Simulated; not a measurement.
¹¹⁹Sn Mössbauer parameters in NaSn₂P₃O₁₂

Cell: a computed structure from the Materials Project (it need not be an observed phase).

Space group R-3c:H (No. 167); a = 8.7552, c = 22.5506 Å, γ = 120.00°.

| site | Wyckoff | site symmetry | x | y | z |
| --- | --- | --- | --- | --- | --- |
| Na | 6b | -3. | 0.0000 | 0.0000 | 0.0000 |
| Sn | 12c | 3. | 0.0000 | 0.0000 | 0.6458 |
| P | 18e | .2 | 0.0405 | 0.3738 | 0.9167 |
| O13 | 36f | 1 | 0.3551 | 0.5001 | 0.0811 |
| O25 | 36f | 1 | 0.9804 | 0.7929 | 0.8069 |

One atom of each set is listed; the run and its k-mesh use a cell of 36 atoms with edges of 9.06, 9.06, 9.06 Å.

Computed with an electronic-structure code: DFT, r2SCAN, plane waves and PAW, scalar-relativistic, 500 eV cutoff, Γ-centred 3×3×3 k-points, Fermi–Dirac smearing 0.02 eV.

Isomer shifts (against SnO₂) follow from the electron density at the nucleus, δ = α(ρ − ρ₀), with α = 0.093 mm s⁻¹ a₀³ and ρ₀ = 183072.84 a₀⁻³ from a line fitted to 8 measured compounds at this level of theory (rms miss 0.14 mm/s). ΔE_Q = ½eQV_zz(1 + η²/3)^½ with Q = -0.132 b for the 23.9 keV state.

**Question.** Where do the absorption lines lie?

**Answer.** Sn (4 atoms a cell): δ = -0.35, |ΔE_Q| = 0.03 mm/s, a doublet too narrow to resolve, seen as one line at -0.35 mm/s.

At this cell the r2SCAN pressure is -5 GPa, so with r2SCAN the cell would shrink if it were relaxed. The entry's cell may itself be off. The largest force is 0.4 eV/Å, so the atoms aren't at the calculated equilibrium and relaxing them would move these values. Without spin–orbit coupling (the program notes it for Sn) the gradients can shift by some per cent, and by up to a factor of two, as the program warns. With these PAW files V_zz is typically within 2 to 3 % of all-electron values, but misses above 10 % occur on Sn.

Timing: the run behind this (36 atoms in its input) needed 57 s of wall time on one thread of Intel Xeon 6975P-C (Granite Rapids), with a peak memory of 2.5 GiB. Command: `dft run input.yaml --threads 1 --pin off --max-ram 2560MiB --backend cpu --events-out ev --progress --plain --runs-dir out`. The host was shared, and the program was a development build.
